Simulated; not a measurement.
Electric field gradients in ZrPbO₃

Method: DFT PBEsol, scalar-relativistic, plane waves, PAW. Plane waves to 420 eV; Γ-centred k mesh 6×6×6; fixed occupations. No spin polarisation.

Relaxed structure:
```yaml
crystal:
  lattice:
    - [4.11549, 0.00000, 0.00000]
    - [0.00000, 2.93072, 2.99757]
    - [0.00000, -2.93072, 2.99757]
  atoms:
    - { symbol: Zr, position: [0.50000, 0.50768, 0.50768] }
    - { symbol: Pb, position: [0.00000, 0.95021, 0.95021] }
    - { symbol: O, position: [0.50000, 0.56186, 0.02933] }
    - { symbol: O, position: [0.50000, 0.02933, 0.56186] }
    - { symbol: O, position: [0.00000, 0.55792, 0.55792] }
```

Spin–orbit coupling is left out, which matters for gradients at heavy nuclei.

Task: Give V_zz (10²¹ V/m²) and the asymmetry η at each distinct site.

Result:
| atom | V_zz | η |
| --- | --- | --- |
| Zr (atom 1) | 2.00 | 0.74 |
| Pb (atom 2) | -21.12 | 0.76 |
| O (atom 3) | -2.15 | 0.95 |
| O (atom 5) | 2.30 | 0.71 |

Cost: 1 run of about 0.36 core-minutes, on Arm Neoverse V2 (shared hosts).